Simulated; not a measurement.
Input and output of a single-point calculation on a 4-atom cell of ZnCdSe2 (P-4m2) from a materials database (a PAW code, r2SCAN). The cell was relaxed with r2SCAN and then strained (uniaxial +1.92 % along z, other directions held), with the atoms relaxed again with r2SCAN; k points keep the names of the unstrained zone.

input.yaml:
```yaml
crystal:
  lattice:
    - [4.1498434415, 0.0, 0.0]
    - [0.0, 4.1498434415, 0.0]
    - [0.0, 0.0, 6.0712910584]
  atoms:
    - { symbol: Zn, position: [0.5, 0.5, 0.5] }
    - { symbol: Cd, position: [0.0, 0.0, 0.0] }
    - { symbol: Se, position: [0.0, 0.5, 0.7266072915] }
    - { symbol: Se, position: [0.5, 0.0, 0.2733927085] }
kpoints:
  mp_grid: { grid: [6, 6, 4] }
  band_path:
    path:
      - [0.0, 0.0, 0.0]
      - [0.0, 0.5, 0.0]
      - [0.5, 0.5, 0.0]
      - [0.0, 0.0, 0.5]
      - [0.0, 0.5, 0.5]
      - [0.5, 0.5, 0.5]
    npoints: 1
hamiltonian:
  xc: r2scan
scf:
  occupations: { method: fixed }
  n_extra_bands: 5
output:
  forces: true
  stress: true
  eigenvalues: true
```

Command: `dft run input.yaml --threads 4 --pin off --max-ram 4608MiB --backend cpu --events-out ev --progress --plain --runs-dir out`. It took 16 s on 4 threads of Intel(R) Xeon(R) Processor @ 2.50GHz (Skylake/Cascade Lake) (shared host); peak host memory 0.63 GiB.

Main lines of the log:
```
scf.n_extra_bands = 5 over 32 filled bands (N_el = 64.0): the run solves 37 bands
Pseudopotential: Zn, paw, valence charge 12, recommended cutoff 500 eV (meta_gga)
Pseudopotential: Cd, paw, valence charge 20, recommended cutoff 500 eV (meta_gga)
Pseudopotential: Se, paw, valence charge 16, recommended cutoff 500 eV (meta_gga)
Functional definition: r2SCAN
Crystal: 4 atoms, lattice volume = 104.555 Å³
Basis set: ecut = 500 eV, 2679 PW (Γ)
Symmetry: 8 space group operations
Space group: P-4m2 (ITA 115)
k-points: 30 of 144 (time reversal used)
SCF iter   1: HF=-22553.260458 eV  Δρ=1.03e-2  dr2=5.53e-2
preconditioner: auto → Resta (q_TF=auto, 2.514 Å⁻¹)  ε∞=4.6  [insulator: Δε(μ)=1.225 eV  ℏωp=21.8 eV]
SCF iter   2: HF=-22553.263605 eV  Δρ=2.55e-3  dr2=4.88e-3
SCF iter   3: HF=-22553.263036 eV  Δρ=2.49e-3  dr2=3.53e-3
SCF iter   4: HF=-22553.263189 eV  Δρ=3.41e-4  dr2=1.46e-4
SCF iter   5: HF=-22553.263250 eV  Δρ=1.76e-4  dr2=3.39e-5
SCF iter   6: HF=-22553.263275 eV  Δρ=4.11e-5  dr2=2.53e-6
SCF iter   7: HF=-22553.263276 eV  Δρ=1.97e-5  dr2=3.59e-7
SCF iter   8: HF=-22553.263276 eV  Δρ=7.87e-6  dr2=6.67e-8
SCF 1 converged in 8 iterations: F = -22553.263276 eV  dr2 = 6.67e-8
NSCF: frozen V_eff on 6 k-points
SCF converged after 8 iterations
Free energy (F): -22553.263276 eV
Fermi energy:    6.547500 eV
--- Stress (GPa, compression-positive) ---
       -0.909981       0.000000       0.000000
        0.000000      -0.909981       0.000000
        0.000000       0.000000      -1.454592
  P = ⅓ Tr σ = -1.0915 GPa (-10.915 kbar)
```

bands.tsv, columns around the gap (it counts bands from 0):
```tsv
# k_distance	band_27	band_28	band_29	band_30	band_31	band_32	band_33	band_34	band_35
# fermi_ev = 6.547500
# [0, 0, 0] at k_distance = 0.000000
# [0, 0.5, 0] at k_distance = 0.757039
# [0.5, 0.5, 0] at k_distance = 1.514078
# [0, 0, 0.5] at k_distance = 2.703183
# [0, 0.5, 0.5] at k_distance = 3.460221
# [0.5, 0.5, 0.5] at k_distance = 4.217260
# levels_relative_to = fermi_ev
0.000	-1.959	-1.959	-0.209	0.000	0.000	1.221	3.566	4.071	6.395
0.757	-3.563	-2.520	-2.123	-1.024	-0.578	4.067	4.536	6.043	6.221
1.514	-3.909	-2.170	-2.003	-2.003	-1.908	3.367	3.367	3.609	4.149
2.703	-2.763	-1.369	-1.369	-0.815	-0.815	3.685	3.971	4.561	4.656
3.460	-4.543	-1.015	-0.921	-0.862	-0.536	2.712	2.858	6.334	6.919
4.217	-3.663	-2.565	-2.421	-2.354	-2.354	5.286	5.511	5.511	5.658
```
In order the rows are Γ, X, M, Z, R, A.

With r2SCAN the gap is 1.22 eV and direct, at Γ. The gap is the least over the mesh and the extra points. With the atoms held, the mean pressure is -1.09 GPa (compression positive).

The values are computed, spin-unpolarised, and not measurements.

Spin-orbit coupling is left out.
